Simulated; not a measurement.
AlAu: equation of state with r2SCAN

AlAu:

```
CELL_PARAMETERS angstrom
3.22394 0.00000 0.00000
0.00000 3.22394 0.00000
0.00000 0.00000 3.22394
ATOMIC_POSITIONS crystal
Au 0.50000 0.50000 0.50000
Al 0.00000 0.00000 0.00000
```

The cell comes from a database or a generator and needn't be the stable form of this composition.

- Program: an electronic-structure code
- Task: equation of state
- Functional: r2SCAN
- Potentials or basis: all-electron LAPW, scalar-relativistic
- Basis error allowed: 0.001 eV/atom
- k mesh: 8 × 8 × 8
- Occupations: fermi-dirac, width 0.05 eV
- Spin: no spin polarisation

The equilibrium volume is 16.09 Å³/atom, the bulk modulus is 135 GPa and the pressure derivative of the bulk modulus is 6.1.

Energy against volume, from the lowest point:
```tsv
volume (Å³/atom)	energy (meV/atom)
15.749	3.08
16.084	0.00
16.419	2.73
16.755	10.53
17.090	22.73
17.425	38.64
17.760	57.69
```

It used 230 s of CPU time on 1 thread of Intel(R) Xeon(R) Processor @ 2.50GHz (Skylake/Cascade Lake) (shared host), which was overloaded at the time.

The run has no spin-orbit coupling, so splittings on Au are missing.
